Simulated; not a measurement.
## Property card for YGe2Rh2

Level of theory: DFT r2SCAN, scalar-relativistic, plane waves, PAW.

Settings: cutoff 500 eV, Γ-centred mesh 12×12×12 on the computed 5-atom cell, Gaussian smearing of 0.10 eV; no spin polarisation.

The structure is relaxed at this level of theory with its symmetry kept. Whether it is the stable form of this composition wasn't checked.

```
Y Ge Rh
1.0
    -2.05399    2.05399    5.15355
     2.05399   -2.05399    5.15355
     2.05399    2.05399   -5.15355
Y Ge Rh
1 2 2
Direct
  0.00000 0.00000 0.00000
  0.37796 0.37796 0.00000
  0.62204 0.62204 0.00000
  0.75000 0.25000 0.50000
  0.25000 0.75000 0.50000
```

* Space group: I4/mmm (No. 139)
* Volume per atom: 17.39 Å³
* Generalised Kohn–Sham band gap: none (metal)
* Density of states at the Fermi level: 2.82 states/eV per cell
* Löwdin character within 0.5 eV of the Fermi level: Rh 4d 44 %, Y 4d 27 %, Ge 4p 21 %
* Bader charges (e): Y (1 in the cell) 1.77, Ge (2 in the cell) -0.18, Rh (2 in the cell) -0.70

Cost: 1 run of about 4.9 core-minutes, on Arm Neoverse V2 (shared hosts).